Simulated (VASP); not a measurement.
FeSi2 (Linzhiite): optical spectrum with PBE

FeSi2 (Linzhiite):

```xyz
3
Lattice="2.6840 0.0000 0.0000 0.0000 2.6840 0.0000 0.0000 0.0000 5.1280" Properties=species:S:1:pos:R:3 pbc="T T T"
Fe    0.0000    0.0000    0.0000
Si    1.3420    1.3420    3.7434
Si    1.3420    1.3420    1.3846
```

```yaml
Program: VASP 6.6.1
Task: optical spectrum
Functional: PBE
Potentials_or_basis: VASP PAW PBE potentials, release 64 (Fe, Si)
Cutoff: 520 eV
k_mesh: 10 × 10 × 5
Occupations: gaussian, width 0.02 eV
Spin: collinear spin, ferromagnetic start
Starting_moments: "[3.0, 0.0, 0.0] μB"
Further_INCAR_settings: ALGO = Normal; EDIFF = 1e-06; NBANDS = 40
```

- Pressure: 3.7 GPa
- Largest force: 0.458 eV/Å
- Band gap on the k mesh: none (metal or under the smearing width)
- Net moment: 0.00 μB per cell
- Valence electrons inside the program's atomic spheres: Fe 7.86; Si 1.63

Forces in eV/Å, atoms in the order of the input:
```
Fe   0.000  0.000  0.000
Si   0.000  0.000 -0.458
Si   0.000  0.000  0.458
```

Stress tensor (GPa, compression positive):
```
4.58 0.00 0.00
0.00 4.58 0.00
0.00 0.00 1.86
```

Levels at points of the mesh, in eV from the Fermi level:
Spin up:
```
           k point  band 5  band 6  band 7  band 8  band 9  band 10  band 11  band 12
(0.00, 0.00, 0.00)   -1.69   -1.57   -1.57   -0.71    4.53     4.53     6.42     7.13
(0.50, 0.00, 0.00)   -3.88   -3.19   -2.15   -1.15    0.08     1.38     2.29     7.87
(0.50, 0.50, 0.00)   -4.49   -3.28   -2.27    0.15    0.38     2.58     2.98     2.98
```
Spin down:
| k point | band 5 | band 6 | band 7 | band 8 | band 9 | band 10 | band 11 | band 12 |
| --- | --- | --- | --- | --- | --- | --- | --- | --- |
| (0.00, 0.00, 0.00) | -1.69 | -1.57 | -1.57 | -0.71 | 4.53 | 4.53 | 6.42 | 7.13 |
| (0.50, 0.00, 0.00) | -3.88 | -3.19 | -2.15 | -1.15 | 0.08 | 1.38 | 2.29 | 7.87 |
| (0.50, 0.50, 0.00) | -4.49 | -3.28 | -2.27 | 0.15 | 0.38 | 2.58 | 2.98 | 2.98 |

Dielectric function (mean over the directions given):
```
energy (eV)  real part  imaginary part
       0.30      53.87           43.30
       1.30      13.95           15.79
       2.30      11.43           18.12
       3.30       9.72           13.33
       4.40       7.50           17.76
       5.41       4.22           21.27
       6.41      -5.52           14.03
       7.51      -5.43            8.58
       8.51      -5.76            4.71
       9.51      -4.16            3.29
      10.61      -3.20            2.42
      11.61      -2.24            1.34
      12.61      -1.99            1.30
      13.72      -1.49            0.87
      14.72      -1.29            0.84
      15.72      -0.93            0.57
      16.82      -0.74            0.45
      17.82      -0.38            0.41
      18.82      -0.34            0.36
      19.92      -0.15            0.23
```

Run time: 4.4 min on 1 thread of AMD EPYC 7R43 64-Core Processor (Zen 3) (shared host), peak memory 0.29 GiB.

Caveat: the starting moments collapsed, and a magnetic state may lie lower; spectra need much finer meshes, so this one isn't converged; independent-particle spectra lack excitons; the intraband (Drude) part of a metal's response may be missing.
